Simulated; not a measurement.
## HfN on a mismatched substrate

Method: DFT PBE, scalar-relativistic, plane waves, PAW. Run with 420 eV cutoff, 18×18×10 k-mesh, Gaussian smearing of 0.10 eV, no spin polarisation.

Reference structure (relaxed):

```yaml
crystal:
  lattice:
    - [3.15924, 0.00000, 0.00000]
    - [-1.57962, 2.73598, 0.00000]
    - [0.00000, 0.00000, 5.45134]
  atoms:
    - { symbol: Hf, position: [0.66667, 0.33333, 0.75000] }
    - { symbol: Hf, position: [0.33333, 0.66667, 0.25000] }
    - { symbol: N, position: [0.00000, 0.00000, 0.00000] }
    - { symbol: N, position: [0.00000, 0.00000, 0.50000] }
```

The a-b plane is strained alike in both directions, as on a substrate, while c and the atoms relax within the symmetry that the strain leaves. Stress is positive in compression; energies are free energies at the smearing used, per atom. In a metal the modulus and the response of c depend on the k mesh and the smearing, and in simple metals such as Al they can be off by tens of per cent.

Spin–orbit coupling is left out, which can shift energies with elements as heavy as these.

```csv
strain (%),c (Å),σ in plane (GPa),ΔE (meV/atom)
-6.0,5.6399,41.91,172.86
-4.0,5.5667,26.78,74.77
-2.0,5.5056,12.62,17.96
+0.0,5.4513,-0.08,0.00
+2.0,5.4071,-11.39,17.29
+4.0,5.3719,-21.43,66.79
+6.0,5.3433,-29.94,145.14
```

Task: Get the biaxial modulus twice, from the stresses and from the energies of the innermost pair.

Result: From stress: M = −Δσ/Δε = (12.62 − (-11.39)) / 0.040 = 600 GPa. Two in-plane directions each store σε/2, so the energy density is Mε²: M = (mean ΔE)/(V ε²) = 17.62 meV / (11.780 Å³ × 0.020²) × 0.16022 GPa Å³/meV = 599 GPa. The two agree.

Task: How well does Mε², with M from the stresses, predict the outermost points?

Result: 158.8 meV predicted against 172.9 computed at -6.0 %; 158.8 meV predicted against 145.1 computed at +6.0 %. Compression costs more than stretching, the usual sign of bonds that stiffen as they shorten.

Task: How does c respond, and up to what thickness can a film with 1 % or 2 % misfit stay coherent on a thick substrate?

Result: c answers with ε_c = −0.45 ε. In an isotropic solid that ratio is 2ν/(1 − ν), so ν = r/(2 + r) = 0.18. A film of thickness h stores Mε²h per area, 60.0 mJ/m² per nm at 1 %. The Matthews–Blakeslee balance for pure edge misfit dislocations, h = b/(8πf(1 + ν)) × (ln(h/b) + 1), with b taken as the in-plane vector a = 3.16 Å, solved by iteration, gives 3.7 nm at f = 1 % and 1.3 nm at 2 %. This is an isotropic estimate in which the moduli cancel; the real Burgers vector, glide system, anisotropy and slow kinetics can shift it by a factor of a few, mostly upward.

This form isn't the usual stable structure of the compound.

Wall time of the runs with 4 atoms in the input, where recorded: PBE single point, 22 s; PBE cell relaxation (6 runs), 88 s to 2.9 min each. They ran on one thread of Arm Neoverse V1. Launch command: `dft run input.yaml --threads 1 --pin off --max-ram 2560MiB --backend cpu --events-out ev --progress --plain --runs-dir out`. This isn't a like-for-like benchmark. The hosts were shared, so the times are rough. The program was a development build.
